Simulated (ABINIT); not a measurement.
Write an ASE script for ABINIT 10.8.3 (patched build) that does the following.

| Quantity | Value |
| --- | --- |
| Task | single point |
| Functional | PBE |
| Potentials or basis | JTH PAW PBE v2.0 |
| Cutoff | 408 eV |
| k mesh | 8 × 8 × 8 |
| Occupations | fermi-dirac, width 0.05 eV |
| Spin | no spin polarisation |
| Fine-grid cutoff | 816.342 eV |
| Exchange and correlation inside the PAW spheres | full angular mesh (pawxcdev 0, this build's default; the released program takes 1) |

The structure of ScAl lies in ScAl.cif:

```cif
data_ScAl
_cell_length_a 3.37034897
_cell_length_b 3.37034897
_cell_length_c 3.37034897
_cell_angle_alpha 90.00000000
_cell_angle_beta 90.00000000
_cell_angle_gamma 90.00000000
_space_group_name_H-M_alt 'P1'
_space_group_name_Hall 'P 1'
_space_group_IT_number 1
loop_
_space_group_symop_operation_xyz
'x,y,z'
loop_
_atom_site_label
_atom_site_type_symbol
_atom_site_symmetry_multiplicity
_atom_site_Wyckoff_symbol
_atom_site_fract_x
_atom_site_fract_y
_atom_site_fract_z
_atom_site_occupancy
Sc1 Sc 1 a 0.5000000000 0.5000000000 0.5000000000 1
Al1 Al 1 a 0.0000000000 0.0000000000 0.0000000000 1
```

The cell comes from a database or a generator and needn't be the stable form of this composition.

These files were run (other wordings do the same):

run.py

```python
import json, os
import numpy as np
from ase.units import GPa
from ase.calculators.abinit import Abinit, AbinitProfile
from ase.io import read

atoms = read('ScAl.cif')

profile = AbinitProfile(command='abinit', pp_paths=[os.path.abspath('pseudos')])
params = dict(
    pps='pawxml', xc='PBE',
    ecut=408.1708,
    pawecutdg=816.3416,
    kptopt=1,
    ngkpt=[8, 8, 8],
    nshiftk=1,
    shiftk=[0.0, 0.0, 0.0],
    ixc=11,
    nband=11,
    occopt=3,
    tsmear=0.05,
    nstep=100,
    tolvrs=1e-09,
    prtwf=0,
    prtden=0,
)

atoms.calc = Abinit(profile=profile, directory='run', **params)
energy = atoms.get_potential_energy()
forces = atoms.get_forces()
stress = atoms.get_stress()
print(f'energy {energy:.6f} eV')
print('forces (eV/A)')
print(np.round(forces, 5))
print('stress (GPa, Voigt, tension positive)', np.round(stress / GPa, 4))
json.dump(dict(energy=energy, forces=forces.tolist(), stress=stress.tolist(), cell=atoms.cell.tolist(), frac=atoms.get_scaled_positions(wrap=False).tolist()), open('results.json', 'w'))
```

Potentials or basis: JTH PAW PBE v2.0.

The run is started by

```sh
$ python run.py
```

Results of the run:

| Item | Value |
| --- | --- |
| Pressure | 0.5 GPa |
| Band gap on the k mesh | none (metal or under the smearing width) |
| Valence electrons inside the program's atomic spheres | Sc 9.20; Al 0.77 |

Wall time 8.4 s on 1 thread of Arm Neoverse V2, with other jobs on the host, peak memory 0.09 GiB.
